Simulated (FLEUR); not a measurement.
# Sn (Fd-3m) in FLEUR: a series of runs, part 2 of 2

FLEUR MaX-R8.1 (later development tree). Earlier steps stand in the parts before.

## (4) Equation of state, PBE, 32.45 Å³/atom (volume scaled by 0.96)

Contents of inp.xml:

```xml
<?xml version="1.0" encoding="UTF-8" standalone="no"?>
<fleurInput fleurInputVersion="0.39">
   <comment>
      Sn                                                                                                  
   </comment>
   <calculationSetup>
      <cutoffs Kmax="4.5" Gmax="22.5" GmaxXC="22.5" numbands="0"/>
      <scfLoop itmax="60" minDistance="0.00001" maxIterBroyd="15" imix="Anderson" alpha="0.05" precondParam="0.0" spinf="2.0" sdNocoIR="T"/>
      <coreElectrons ctail="T" frcor="F" kcrel="0" coretail_lmax="0"/>
      <xcFunctional name="pbe" relativisticCorrections="F"/>
      <magnetism jspins="1"/>
      <soc l_soc="F" theta="0.0" phi="0.0" spav="F"/>
      <expertModes spex="0" secvar="F"/>
      <geometryOptimization l_f="F" forcealpha="1.0" forcemix="BFGS" epsdisp="0.00001" epsforce="0.00001"/>
      <ldaU l_linMix="F" mixParam="0.05" spinf="1.0"/>
   </calculationSetup>
   <cell>
      <bzIntegration valenceElectrons="44.0" mode="hist" fermiSmearingEnergy="0.00183747">
         <kPointListSelection listName="default-1"/>
         <!-- k-points included here -->
         <xi:include xmlns:xi="http://www.w3.org/2001/XInclude" href="kpts.xml"> </xi:include>
      </bzIntegration>
      <!-- symmetry operations included here -->
      <xi:include xmlns:xi="http://www.w3.org/2001/XInclude" href="sym.xml"> </xi:include>
      <bulkLattice scale="0.9864848297">
         <bravaisMatrix>
            <row-1>    0.0000000000000000     6.1101323589473129     6.1101323589473129</row-1>
            <row-2>    6.1101323589473129     0.0000000000000000     6.1101323589473129</row-2>
            <row-3>    6.1101323589473129     6.1101323589473129     0.0000000000000000</row-3>
         </bravaisMatrix>
      </bulkLattice>
   </cell>
   <atomSpecies>
      <species name="Tin (Sn)" element="Sn" atomicNumber="50">
         <mtSphere radius="2.38" gridPoints="811" logIncrement="0.016"/>
         <atomicCutoffs lmax="9" lnonsphr="7"/>
         <electronConfig flipSpins="F">
            <coreConfig>(1s1/2) (2s1/2) (2p1/2) (2p3/2) (3s1/2) (3p1/2) (3p3/2) (3d3/2) (3d5/2)</coreConfig>
            <valenceConfig>(4s1/2) (4p1/2) (4p3/2) (5s1/2) (4d3/2) (4d5/2) (5p1/2) (5p3/2)</valenceConfig>
            <stateOccupation state="(5p1/2)" spinUp="0.333333" spinDown="0.333333"/>
            <stateOccupation state="(5p3/2)" spinUp="0.666667" spinDown="0.666667"/>
         </electronConfig>
         <energyParameters s="5" p="5" d="4" f="4"/>
         <lo type="SCLO" l="0" n="4" eDeriv="0"/>
         <lo type="SCLO" l="1" n="4" eDeriv="0"/>
         <lo type="SCLO" l="1" n="4" eDeriv="1"/>
         <lo type="SCLO" l="2" n="4" eDeriv="2"/>
         <lo type="SCLO" l="3" n="4" eDeriv="2"/>
      </species>
   </atomSpecies>
   <atomGroups>
      <atomGroup species="Tin (Sn)">
         <relPos label="                   1">-3.000/8.000 -3.000/8.000 -3.000/8.000</relPos>
         <relPos label="                   2">3.000/8.000 3.000/8.000 3.000/8.000</relPos>
         <force calculate="T" relaxXYZ="TTT"/>
      </atomGroup>
   </atomGroups>
   <output dos="F" band="F" slice="F">
      <checks vchk="F" cdinf="F"/>
      <bandDOS minEnergy="-.5*Htr" maxEnergy="0.5*Htr" sigma="0.015" storeEVData="T"/>
      <vacuumDOS vacdos="F" integ="F" star="F" nstars="0" locx1="0.0" locy1="0.0" locx2="0.0" locy2="0.0" nstm="0" tworkf="0.0"/>
      <unfoldingBand unfoldBand="F" supercellX="1" supercellY="1" supercellZ="1"/>
      <plotting iplot="0" polar="F">
         <plot TwoD="T" vec1="  1.0  0.0  0.0" vec2="  0.0  1.0  0.0" vec3="  0.0  0.0  1.0" zero="  0.0  0.0  0.0" file="plot"/>
      </plotting>
      <chargeDensitySlicing numkpt="0" minEigenval="0.0" maxEigenval="0.0" nnne="0" pallst="F"/>
      <specialOutput eonly="F"/>
      <moessbauerParams electricFieldGradient="T" isomerShift="T" coreHyperfine="T" valenceHyperfine="T"/>
      <magneticCircularDichroism mcd="F" energyLo="-10.0" energyUp="0.0"/>
   </output>
  <!-- We include the file relax.xml here to enable relaxations (see documentation) -->
  <xi:include xmlns:xi="http://www.w3.org/2001/XInclude" href="relax.xml"> <xi:fallback/> </xi:include>
</fleurInput>
```

Command:

```bash
inpgen -f crystal.txt -profile moderate
# inp.xml edited to the form shown
fleur_MPI
```

Wall time 60 s (1 thread of Arm Neoverse V1, shared host); peak memory 0.14 GiB.

Results (log left out):

* Free energy: -336282.9087 eV
* Band gap on the k mesh: none (metal or under the smearing width)
* Valence electrons inside the program's atomic spheres: Sn 19.69 (radii Sn 2.38 bohr)

## (5) Equation of state, PBE, 33.80 Å³/atom

Changes to inp.xml since step 4:

```diff
@@ -24,3 +24,3 @@
       <xi:include xmlns:xi="http://www.w3.org/2001/XInclude" href="sym.xml"> </xi:include>
-      <bulkLattice scale="0.9864848297">
+      <bulkLattice scale="1.0000000000">
          <bravaisMatrix>
```

Command:

```bash
inpgen -f crystal.txt -profile moderate
# inp.xml edited to the form shown
fleur_MPI
```

It took 63 s on 1 thread of Arm Neoverse V1, shared host; peak memory 0.14 GiB.

The run converged. Its results:

```
Free energy                                           : -336282.9929 eV
Band gap on the k mesh                                : none (metal or under the smearing width)
Valence electrons inside the program's atomic spheres : Sn 19.66 (radii Sn 2.38 bohr)
```

## (6) Equation of state, PBE, 35.16 Å³/atom (volume scaled by 1.04)

Changes to inp.xml since step 5:

```diff
@@ -24,3 +24,3 @@
       <xi:include xmlns:xi="http://www.w3.org/2001/XInclude" href="sym.xml"> </xi:include>
-      <bulkLattice scale="1.0000000000">
+      <bulkLattice scale="1.0131594038">
          <bravaisMatrix>
```

Potentials or basis: all-electron, FLAPW.

Command:

```bash
inpgen -f crystal.txt -profile moderate
# inp.xml edited to the form shown
fleur_MPI
```

It took 65 s on 1 thread of Arm Neoverse V1, shared host; peak memory 0.15 GiB.

The run converged. Its results:

* Free energy: -336283.0409 eV
* Band gap on the k mesh: none (metal or under the smearing width)
* Valence electrons inside the program's atomic spheres: Sn 19.63 (radii Sn 2.38 bohr)

## (7) Equation of state, PBE, 35.83 Å³/atom (volume scaled by 1.06)

Changes to inp.xml since step 6:

```diff
@@ -24,3 +24,3 @@
       <xi:include xmlns:xi="http://www.w3.org/2001/XInclude" href="sym.xml"> </xi:include>
-      <bulkLattice scale="1.0131594038">
+      <bulkLattice scale="1.0196128224">
          <bravaisMatrix>
```

Command:

```bash
inpgen -f crystal.txt -profile moderate
# inp.xml edited to the form shown
fleur_MPI
```

Wall time 70 s (1 thread of Arm Neoverse V1, shared host); peak memory 0.15 GiB.

Results (log left out):

| Property | Result |
| --- | --- |
| Free energy | -336283.0536 eV |
| Band gap on the k mesh | none (metal or under the smearing width) |
| Valence electrons inside the program's atomic spheres | Sn 19.62 (radii Sn 2.38 bohr) |

## (8) Equation of state, PBE

This step only gathers the single runs of the series.

What came out:

* Equilibrium volume: 36.89 Å³/atom (rough: see the caveat)
* Bulk modulus: 35 GPa (rough)

Energy against volume, from the lowest point:
```csv
volume (Å³/atom),energy (meV/atom)
31.775,101.65
32.451,72.42
33.803,30.31
35.155,6.34
35.831,0.00
```

Caveat: the minimum lies near or beyond the end of the volumes run.
